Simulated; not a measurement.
## An input for AlAs with indium replacing Al

```yaml
crystal:
  lattice:
    - [0.0, 8.4912, 8.4912]
    - [8.4912, 0.0, 8.4912]
    - [8.4912, 8.4912, 0.0]
  atoms:
    - { symbol: In, position: [0.0, 0.0, 0.0] }
    - { symbol: Al, position: [0.0, 0.0, 0.3333333333] }
    - { symbol: Al, position: [0.0, 0.0, 0.6666666667] }
    - { symbol: Al, position: [0.0, 0.3333333333, 0.0] }
    - { symbol: Al, position: [0.0, 0.3333333333, 0.3333333333] }
    - { symbol: Al, position: [0.0, 0.3333333333, 0.6666666667] }
    - { symbol: Al, position: [0.0, 0.6666666667, 0.0] }
    - { symbol: Al, position: [0.0, 0.6666666667, 0.3333333333] }
    - { symbol: Al, position: [0.0, 0.6666666667, 0.6666666667] }
    - { symbol: Al, position: [0.3333333333, 0.0, 0.0] }
    - { symbol: Al, position: [0.3333333333, 0.0, 0.3333333333] }
    - { symbol: Al, position: [0.3333333333, 0.0, 0.6666666667] }
    - { symbol: Al, position: [0.3333333333, 0.3333333333, 0.0] }
    - { symbol: Al, position: [0.3333333333, 0.3333333333, 0.3333333333] }
    - { symbol: Al, position: [0.3333333333, 0.3333333333, 0.6666666667] }
    - { symbol: Al, position: [0.3333333333, 0.6666666667, 0.0] }
    - { symbol: Al, position: [0.3333333333, 0.6666666667, 0.3333333333] }
    - { symbol: Al, position: [0.3333333333, 0.6666666667, 0.6666666667] }
    - { symbol: Al, position: [0.6666666667, 0.0, 0.0] }
    - { symbol: Al, position: [0.6666666667, 0.0, 0.3333333333] }
    - { symbol: Al, position: [0.6666666667, 0.0, 0.6666666667] }
    - { symbol: Al, position: [0.6666666667, 0.3333333333, 0.0] }
    - { symbol: Al, position: [0.6666666667, 0.3333333333, 0.3333333333] }
    - { symbol: Al, position: [0.6666666667, 0.3333333333, 0.6666666667] }
    - { symbol: Al, position: [0.6666666667, 0.6666666667, 0.0] }
    - { symbol: Al, position: [0.6666666667, 0.6666666667, 0.3333333333] }
    - { symbol: Al, position: [0.6666666667, 0.6666666667, 0.6666666667] }
    - { symbol: As, position: [0.0833333333, 0.0833333333, 0.0833333333] }
    - { symbol: As, position: [0.0833333333, 0.0833333333, 0.4166666667] }
    - { symbol: As, position: [0.0833333333, 0.0833333333, 0.75] }
    - { symbol: As, position: [0.0833333333, 0.4166666667, 0.0833333333] }
    - { symbol: As, position: [0.0833333333, 0.4166666667, 0.4166666667] }
    - { symbol: As, position: [0.0833333333, 0.4166666667, 0.75] }
    - { symbol: As, position: [0.0833333333, 0.75, 0.0833333333] }
    - { symbol: As, position: [0.0833333333, 0.75, 0.4166666667] }
    - { symbol: As, position: [0.0833333333, 0.75, 0.75] }
    - { symbol: As, position: [0.4166666667, 0.0833333333, 0.0833333333] }
    - { symbol: As, position: [0.4166666667, 0.0833333333, 0.4166666667] }
    - { symbol: As, position: [0.4166666667, 0.0833333333, 0.75] }
    - { symbol: As, position: [0.4166666667, 0.4166666667, 0.0833333333] }
    - { symbol: As, position: [0.4166666667, 0.4166666667, 0.4166666667] }
    - { symbol: As, position: [0.4166666667, 0.4166666667, 0.75] }
    - { symbol: As, position: [0.4166666667, 0.75, 0.0833333333] }
    - { symbol: As, position: [0.4166666667, 0.75, 0.4166666667] }
    - { symbol: As, position: [0.4166666667, 0.75, 0.75] }
    - { symbol: As, position: [0.75, 0.0833333333, 0.0833333333] }
    - { symbol: As, position: [0.75, 0.0833333333, 0.4166666667] }
    - { symbol: As, position: [0.75, 0.0833333333, 0.75] }
    - { symbol: As, position: [0.75, 0.4166666667, 0.0833333333] }
    - { symbol: As, position: [0.75, 0.4166666667, 0.4166666667] }
    - { symbol: As, position: [0.75, 0.4166666667, 0.75] }
    - { symbol: As, position: [0.75, 0.75, 0.0833333333] }
    - { symbol: As, position: [0.75, 0.75, 0.4166666667] }
    - { symbol: As, position: [0.75, 0.75, 0.75] }
kpoints:
  mp_grid: { grid: [2, 2, 2] }
scf:
  occupations: { method: methfessel_paxton, width: 0.1 }
hamiltonian:
  xc: pbe
  pseudopotentials: { kind: nc, accuracy: standard }
output:
  forces: true
  stress: true
  populations: true
  efg:
    quadrupole_moments_barn: { In: 0.772, Al: 0.1466, As: 0.311 }
    contact_densities: true
```

```sh
dft run input.yaml --threads 4 --pin off --max-ram 8192MiB --backend cpu --events-out ev --progress --plain --runs-dir out
```

Task: Does this calculation finish, and if not, why?

Result: The program refused the input. The program says:

```
Error: output.efg without hamiltonian.pseudopotentials.kind: paw|paw_fr|all_electron or hamiltonian.pseudopotentials.kind: all_electron — the all-electron EFG reconstruction needs the PAW one-centre densities; drop the efg request, or set kind: paw (paw_fr under spin-orbit coupling) (under a functional that reads the kinetic-energy density, kind: paw is refused in some combinations and carries risks of its own in the rest: see hamiltonian.xc for the refusals and hamiltonian.pseudopotentials.kind for the risks, both in the input reference; kind: paw is refused beside gw.static_remainder)
```

Against a sound input the change was `scf.occupations.method`: fermi_dirac → methfessel_paxton; `scf.occupations.width`: 0.01 → 0.1; `hamiltonian.pseudopotentials`: {kind: paw} → {kind: nc, accuracy: standard}. The message points to `hamiltonian.pseudopotentials`.

With the sound settings the run converges and gives V_zz (10²¹ V/m²) Al2 0.022 (η 0.79), Al5 0.010 (η 0.00), Al9 -0.005 (η 0.00), Al15 0.006 (η 0.50), As28 1.02 (η 0.00), As29 -0.17 (η 0.16), among others; a site carries the number of its first atom in the input. The defect repeats with the cell of 54 atoms, so it feels its images: sites between two images don't show the values beside a lone defect, and zeros or small values of η there can come from the images' arrangement. Without spin–orbit coupling (the program notes it for In) the gradients can shift by some per cent, and by up to a factor of two, as the program warns. The neighbours have not yet relaxed around the defect (largest force 1.8 eV/Å), so a real crystal will differ.
